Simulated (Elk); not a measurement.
## In: levels along high-symmetry lines

```
CELL_PARAMETERS angstrom
-1.88253 1.88253 1.88253
1.88253 -1.88253 1.88253
1.88253 1.88253 -1.88253
ATOMIC_POSITIONS crystal
In 0.00000 0.00000 0.00000
```

Conventional cell: a = 3.765 Å, b = 3.765 Å, c = 3.765 Å, α = 90.00°, β = 90.00°, γ = 90.00°. In (atom 1) is surrounded by 8 In at 3.26 Å.

Structure from Materials Project entry mp-1184478 (possibly hypothetical), not relaxed further.

Spin–orbit coupling is left out, though it moves levels of the heavy atoms by tenths of an eV or more.

All numbers below come from Elk 11.2.3 with local patches, DFT, PBE, all-electron APW+lo, Dirac cores, scalar-relativistic bands.

Numerical set-up: a Γ-centred 11×11×11 k mesh, Fermi–Dirac smearing of 0.0272 eV, R·Kmax = 8 on the mean sphere radius, lmax = 10, no spin polarisation; no run of a second program bears this one out, and levels, gaps and moments can depend on Elk's basis and start.

Points in fractions of the reciprocal vectors of this cell: Γ (0, 0, 0), H (0.5, -0.5, 0.5), N (0, 0, 0.5), P (0.25, 0.25, 0.25). The path joins them by straight lines in the order Γ–H–N–Γ–P–H–P–N; legs that retrace an earlier one aren't tabulated. Energies are in eV from the Fermi level.

Problem. Metal or insulator at this level of theory?

Solution. No gap opens: metallic or semimetallic.

Problem. Tabulate bands 6 to 12, counted from the lowest band of the run, along the path.

Solution. 
| k (1/Å) | point | band 6 | band 7 | band 8 | band 9 | band 10 | band 11 | band 12 |
| --- | --- | --- | --- | --- | --- | --- | --- | --- |
| 0.00 | Γ | -14.69 | -14.42 | -14.42 | -9.45 | 10.88 | 10.88 | 10.88 |
| 0.17 |  | -14.68 | -14.43 | -14.42 | -9.33 | 10.13 | 10.25 | 10.25 |
| 0.33 |  | -14.65 | -14.46 | -14.42 | -8.99 | 8.66 | 8.82 | 8.82 |
| 0.50 |  | -14.61 | -14.49 | -14.42 | -8.41 | 7.14 | 7.27 | 7.27 |
| 0.67 |  | -14.55 | -14.54 | -14.45 | -7.60 | 5.79 | 5.80 | 5.80 |
| 0.83 |  | -14.54 | -14.50 | -14.49 | -6.56 | 4.48 | 4.48 | 4.66 |
| 1.00 |  | -14.48 | -14.48 | -14.43 | -5.29 | 3.36 | 3.36 | 3.76 |
| 1.17 |  | -14.41 | -14.41 | -14.38 | -3.83 | 2.44 | 2.44 | 3.07 |
| 1.34 |  | -14.35 | -14.35 | -14.33 | -2.20 | 1.77 | 1.77 | 2.54 |
| 1.50 |  | -14.31 | -14.31 | -14.31 | -0.50 | 1.36 | 1.36 | 2.00 |
| 1.67 | H | -14.30 | -14.30 | -14.30 | 0.85 | 1.22 | 1.22 | 1.22 |
| 1.84 |  | -14.32 | -14.31 | -14.29 | -0.28 | 0.74 | 1.36 | 2.37 |
| 2.01 |  | -14.39 | -14.35 | -14.29 | -1.42 | -0.21 | 1.78 | 3.45 |
| 2.17 |  | -14.50 | -14.41 | -14.28 | -2.35 | -1.17 | 2.44 | 4.27 |
| 2.34 |  | -14.57 | -14.45 | -14.27 | -3.07 | -2.00 | 3.32 | 5.04 |
| 2.51 |  | -14.50 | -14.46 | -14.27 | -3.57 | -2.63 | 4.33 | 5.88 |
| 2.68 |  | -14.44 | -14.44 | -14.26 | -3.87 | -3.02 | 5.31 | 6.76 |
| 2.85 | N | -14.44 | -14.42 | -14.26 | -3.96 | -3.15 | 5.80 | 7.27 |
| 3.02 |  | -14.44 | -14.42 | -14.28 | -5.17 | -1.72 | 5.95 | 7.39 |
| 3.19 |  | -14.45 | -14.42 | -14.34 | -6.48 | 0.26 | 6.41 | 7.74 |
| 3.35 |  | -14.46 | -14.43 | -14.42 | -7.55 | 2.46 | 7.14 | 8.31 |
| 3.52 |  | -14.52 | -14.46 | -14.42 | -8.39 | 4.83 | 8.09 | 9.06 |
| 3.69 |  | -14.61 | -14.44 | -14.42 | -8.98 | 7.32 | 9.21 | 9.90 |
| 3.86 |  | -14.67 | -14.43 | -14.42 | -9.33 | 9.70 | 10.31 | 10.61 |
| 4.03 | Γ | -14.69 | -14.42 | -14.42 | -9.45 | 10.88 | 10.88 | 10.88 |
| 4.20 |  | -14.66 | -14.43 | -14.43 | -9.33 | 9.73 | 10.37 | 10.37 |
| 4.37 |  | -14.60 | -14.43 | -14.43 | -8.97 | 7.68 | 8.83 | 8.83 |
| 4.54 |  | -14.52 | -14.44 | -14.44 | -8.37 | 5.60 | 7.07 | 7.07 |
| 4.71 |  | -14.45 | -14.44 | -14.44 | -7.52 | 3.70 | 5.40 | 5.40 |
| 4.88 |  | -14.43 | -14.43 | -14.40 | -6.42 | 2.05 | 3.89 | 3.89 |
| 5.05 |  | -14.43 | -14.43 | -14.41 | -5.11 | 0.70 | 2.56 | 2.56 |
| 5.22 |  | -14.46 | -14.42 | -14.42 | -3.66 | -0.27 | 1.42 | 1.42 |
| 5.39 |  | -14.54 | -14.42 | -14.42 | -2.52 | -0.44 | 0.48 | 0.48 |
| 5.47 | P | -14.59 | -14.42 | -14.42 | -2.39 | 0.09 | 0.09 | 0.09 |
| 5.56 |  | -14.57 | -14.42 | -14.42 | -2.45 | -0.24 | -0.24 | 0.93 |
| 5.73 |  | -14.53 | -14.42 | -14.42 | -2.66 | -0.72 | -0.72 | 2.97 |
| 5.90 |  | -14.53 | -14.41 | -14.41 | -2.75 | -0.96 | -0.96 | 5.24 |
| 6.07 |  | -14.56 | -14.38 | -14.38 | -2.66 | -0.95 | -0.95 | 7.40 |
| 6.24 |  | -14.61 | -14.35 | -14.35 | -2.39 | -0.71 | -0.71 | 7.91 |
| 6.41 |  | -14.53 | -14.33 | -14.33 | -1.90 | -0.27 | -0.27 | 6.23 |
| 6.58 |  | -14.42 | -14.31 | -14.31 | -1.18 | 0.33 | 0.33 | 4.30 |
| 6.75 |  | -14.33 | -14.30 | -14.30 | -0.21 | 0.93 | 0.93 | 2.56 |
| 6.92 | H | -14.30 | -14.30 | -14.30 | 0.85 | 1.22 | 1.22 | 1.22 |
| 8.36 | P | -14.59 | -14.42 | -14.42 | -2.39 | 0.09 | 0.09 | 0.09 |
| 8.45 |  | -14.55 | -14.42 | -14.42 | -2.47 | -0.49 | 0.24 | 0.73 |
| 8.61 |  | -14.46 | -14.42 | -14.42 | -2.94 | -1.51 | 1.17 | 2.12 |
| 8.78 |  | -14.43 | -14.42 | -14.37 | -3.42 | -2.30 | 2.55 | 3.68 |
| 8.95 |  | -14.43 | -14.42 | -14.30 | -3.77 | -2.84 | 4.13 | 5.36 |
| 9.12 |  | -14.44 | -14.42 | -14.26 | -3.94 | -3.12 | 5.54 | 6.92 |
| 9.20 | N | -14.44 | -14.42 | -14.26 | -3.96 | -3.15 | 5.80 | 7.27 |

The Elk run behind this took 26 s (wall time) on one thread of Arm Neoverse V1. Launch command: `OMP_NUM_THREADS=1 elk`. The host was shared with other jobs, which can slow a run.
